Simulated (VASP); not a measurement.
# AlP: band structure with HSE06

**Experimental background.**

A printed reference work, data compilation reports, for a bulk crystal of AlP at 4.2 K: band gap 2.505 eV (indirect).

The system is AlP.

```
P Al
1.0
     0.00000    2.72550    2.72550
     2.72550    0.00000    2.72550
     2.72550    2.72550    0.00000
P Al
1 1
Direct
  0.75000 0.75000 0.75000
  0.00000 0.00000 0.00000
```

* Program: VASP 6.6.1
* Task: band structure
* Functional: HSE06
* Potentials or basis: VASP PAW PBE potentials, release 64 (P, Al)
* Cutoff: 520 eV
* k mesh: 6 × 6 × 6
* Occupations: gaussian, width 0.02 eV
* Spin: no spin polarisation
* Ladder: free
* Grid for exact exchange (PRECFOCK): Fast
* Screening parameter: 0.2 1/A
* Further INCAR settings: ALGO = Normal; EDIFF = 1e-07; NBANDS = 11

```json
{"Pressure": "1.0 GPa", "Band gap on the k mesh": "2.28 eV, indirect (least direct gap 4.29 eV)", "Band gap along the path": "2.28 eV, indirect (least direct gap 4.29 eV)"}
```

Levels at the corners of the path, in eV from the valence-band top:
```
point  band 1  band 2  band 3  band 4  band 5  band 6  band 7  band 8  band 9
    Γ  -12.81    0.00    0.00    0.00    4.29    5.52    5.52    5.52   10.05
    X  -10.19   -5.89   -2.33   -2.33    2.28    3.25   12.55   12.55   13.54
    X  -10.19   -5.89   -2.33   -2.33    2.28    3.25   12.55   12.55   13.54
    W  -10.13   -5.45   -3.49   -3.07    5.18    7.09    7.12    7.49   12.75
    W  -10.13   -5.45   -3.49   -3.07    5.18    7.09    7.12    7.49   12.75
    K  -10.22   -5.57   -3.76   -1.92    3.20    6.08    9.72   10.01   10.70
    K  -10.22   -5.57   -3.76   -1.92    3.20    6.08    9.72   10.01   10.70
    Γ  -12.81    0.00    0.00    0.00    4.29    5.52    5.52    5.52   10.05
    Γ  -12.81    0.00    0.00    0.00    4.29    5.52    5.52    5.52   10.05
    L  -10.93   -6.14   -0.85   -0.85    3.69    5.77    5.77    9.34   12.93
    L  -10.93   -6.14   -0.85   -0.85    3.69    5.77    5.77    9.34   12.93
    U  -10.22   -5.57   -3.76   -1.92    3.20    6.08    9.72   10.01   10.70
    U  -10.22   -5.57   -3.76   -1.92    3.20    6.08    9.72   10.01   10.70
    W  -10.13   -5.45   -3.49   -3.07    5.18    7.09    7.12    7.49   12.75
    W  -10.13   -5.45   -3.49   -3.07    5.18    7.09    7.12    7.49   12.75
    L  -10.93   -6.14   -0.85   -0.85    3.69    5.77    5.77    9.34   12.93
    L  -10.93   -6.14   -0.85   -0.85    3.69    5.77    5.77    9.34   12.93
    K  -10.22   -5.57   -3.76   -1.92    3.20    6.08    9.72   10.01   10.70
    U  -10.22   -5.57   -3.76   -1.92    3.20    6.08    9.72   10.01   10.70
    X  -10.19   -5.89   -2.33   -2.33    2.28    3.25   12.55   12.55   13.54
```

Run time: 3.7 min on 4 MPI ranks on Intel(R) Xeon(R) Platinum 8488C (Sapphire Rapids), with other jobs on the host, peak memory 0.33 GiB a rank.

A measured gap of AlP is 2.505 eV (indirect; 4.2 K; a printed reference work, data compilation); the calculated 2.28 eV misses it by -0.23 eV. The value is that of HSE06, without temperature or zero-point motion.

Caveat: the PAW data sets were made with another functional, which shifts forces and pressure a little.
